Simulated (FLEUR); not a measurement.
A run of FLEUR MaX-R8.1 (later development tree) is set up as follows.

The input inp.xml:

```xml
<?xml version="1.0" encoding="UTF-8" standalone="no"?>
<fleurInput fleurInputVersion="0.39">
   <comment>
      CuO                                                                                                 
   </comment>
   <calculationSetup>
      <cutoffs Kmax="5.24" Gmax="16.2" GmaxXC="16.2" numbands="0"/>
      <scfLoop itmax="100" minDistance="0.0002" maxIterBroyd="50" imix="Anderson" alpha="0.05" precondParam="0.0" spinf="2.0" sdNocoIR="T"/>
      <coreElectrons ctail="T" frcor="F" kcrel="0" coretail_lmax="0"/>
      <xcFunctional name="PBEs" relativisticCorrections="F"/>
      <magnetism jspins="1"/>
      <soc l_soc="F" theta="0.0" phi="0.0" spav="F"/>
      <expertModes spex="0" secvar="F"/>
      <geometryOptimization l_f="F" forcealpha="1.0" forcemix="BFGS" epsdisp="0.00001" epsforce="0.00001"/>
      <ldaU l_linMix="F" mixParam="0.05" spinf="1.0"/>
   </calculationSetup>
   <cell>
      <bzIntegration valenceElectrons="50.0" mode="hist" fermiSmearingEnergy="0.00183747">
         <kPointListSelection listName="default-1"/>
         <!-- k-points included here -->
         <xi:include xmlns:xi="http://www.w3.org/2001/XInclude" href="kpts.xml"> </xi:include>
      </bzIntegration>
      <!-- symmetry operations included here -->
      <xi:include xmlns:xi="http://www.w3.org/2001/XInclude" href="sym.xml"> </xi:include>
      <bulkLattice scale="1.0">
         <bravaisMatrix>
            <row-1>    4.4307463580433897    -3.2378567418896398     0.0000000000000000</row-1>
            <row-2>    4.4307463580433897     3.2378567418896398     0.0000000000000000</row-2>
            <row-3>   -1.6262120466597478     0.0000000000000000     9.5609491270371745</row-3>
         </bravaisMatrix>
      </bulkLattice>
   </cell>
   <atomSpecies>
      <species name="Copper (Cu)" element="Cu" atomicNumber="29">
         <mtSphere radius="1.87" gridPoints="625" logIncrement="0.019"/>
         <atomicCutoffs lmax="8" lnonsphr="8"/>
         <electronConfig flipSpins="F">
            <coreConfig>(1s1/2) (2s1/2) (2p1/2) (2p3/2)</coreConfig>
            <valenceConfig>(3s1/2) (3p1/2) (3p3/2) (4s1/2) (3d3/2) (3d5/2)</valenceConfig>
            <stateOccupation state="(4s1/2)" spinUp="0.500000" spinDown="0.500000"/>
         </electronConfig>
         <energyParameters s="4" p="4" d="3" f="4"/>
         <ldaU l="2" U="3" J="0.0" l_amf="F"/>
         <lo type="SCLO" l="0" n="3" eDeriv="0"/>
         <lo type="SCLO" l="1" n="3" eDeriv="0"/>
         <lo type="SCLO" l="1" n="3" eDeriv="1"/>
         <lo type="SCLO" l="3" n="4" eDeriv="2"/>
      </species>
      <species name="Oxygen (O)" element="O" atomicNumber="8">
         <mtSphere radius="1.43" gridPoints="481" logIncrement="0.022"/>
         <atomicCutoffs lmax="8" lnonsphr="8"/>
         <electronConfig flipSpins="F">
            <coreConfig>(1s1/2)</coreConfig>
            <valenceConfig>(2s1/2) (2p1/2) (2p3/2)</valenceConfig>
            <stateOccupation state="(2p1/2)" spinUp="0.666667" spinDown="0.666667"/>
            <stateOccupation state="(2p3/2)" spinUp="1.333333" spinDown="1.333333"/>
         </electronConfig>
         <energyParameters s="2" p="2" d="3" f="4"/>
         <lo type="SCLO" l="0" n="2" eDeriv="2"/>
         <lo type="SCLO" l="1" n="2" eDeriv="2"/>
         <lo type="SCLO" l="2" n="3" eDeriv="2"/>
      </species>
   </atomSpecies>
   <atomGroups>
      <atomGroup species="Copper (Cu)">
         <relPos label="                   1">.4968000000 .0032000000 1.000/2.000</relPos>
         <relPos label="                   2">.0032000000 .4968000000 .0000000000</relPos>
         <force calculate="T" relaxXYZ="TTT"/>
      </atomGroup>
      <atomGroup species="Oxygen (O)">
         <relPos label="                   3">.4056000000 -.4286000000 -.2463000000</relPos>
         <relPos label="                   4">-.4286000000 .4056000000 .2537000000</relPos>
         <force calculate="T" relaxXYZ="TTT"/>
      </atomGroup>
   </atomGroups>
   <output dos="F" band="F" slice="F">
      <checks vchk="F" cdinf="F"/>
      <bandDOS minEnergy="-.5*Htr" maxEnergy="0.5*Htr" sigma="0.015" storeEVData="T"/>
      <vacuumDOS vacdos="F" integ="F" star="F" nstars="0" locx1="0.0" locy1="0.0" locx2="0.0" locy2="0.0" nstm="0" tworkf="0.0"/>
      <unfoldingBand unfoldBand="F" supercellX="1" supercellY="1" supercellZ="1"/>
      <plotting iplot="0" polar="F">
         <plot TwoD="T" vec1="  1.0  0.0  0.0" vec2="  0.0  1.0  0.0" vec3="  0.0  0.0  1.0" zero="  0.0  0.0  0.0" file="plot"/>
      </plotting>
      <chargeDensitySlicing numkpt="0" minEigenval="0.0" maxEigenval="0.0" nnne="0" pallst="F"/>
      <specialOutput eonly="F"/>
      <moessbauerParams electricFieldGradient="T" isomerShift="T" coreHyperfine="T" valenceHyperfine="T"/>
      <magneticCircularDichroism mcd="F" energyLo="-10.0" energyUp="0.0"/>
   </output>
  <!-- We include the file relax.xml here to enable relaxations (see documentation) -->
  <xi:include xmlns:xi="http://www.w3.org/2001/XInclude" href="relax.xml"> <xi:fallback/> </xi:include>
</fleurInput>
```

crystal.txt

```
CuO
&input cartesian=F /
2.3446500000  -1.7134000000  0.0000000000
2.3446500000  1.7134000000  0.0000000000
-0.8605543552  0.0000000000  5.0594363927
1.8897261246
1.0 1.0 1.0

4
29 0.4968000000  0.0032000000  0.5000000000
29 0.0032000000  0.4968000000  0.0000000000
8 0.4056000000  0.5714000000  0.7537000000
8 0.5714000000  0.4056000000  0.2537000000

&kpt div1=8 div2=8 div3=4 gamma=T /
```

Potentials or basis: all-electron, FLAPW.

Command:

```bash
$ inpgen -f crystal.txt -profile fastHighL
$ # inp.xml edited to the form shown
$ fleur_MPI
```

Problem. Estimate the band gap on the k mesh.

Solution. None (metal or under the smearing width).

Core levels (eV from the Fermi level):
```
atom                                                    levels
1 Cu  1s1/2 -8837.9, 2s1/2 -1058.5, 2p1/2 -927.2, 2p3/2 -906.7
2 Cu  1s1/2 -8837.9, 2s1/2 -1058.5, 2p1/2 -927.2, 2p3/2 -906.7
 3 O                                              1s1/2 -504.8
 4 O                                              1s1/2 -504.8
```

Caveat: the run has no spin polarisation; U without spin polarisation on a metal has little footing.

Cost: the PBEsol+U single point behind this (4 atoms in its input) took 8.6 min of wall time on one thread of Intel Xeon Platinum 8488C (Sapphire Rapids). The command was `inpgen -f crystal.txt -profile fastHighL; fleur_MPI`. The host was shared with other jobs, which can slow a run.
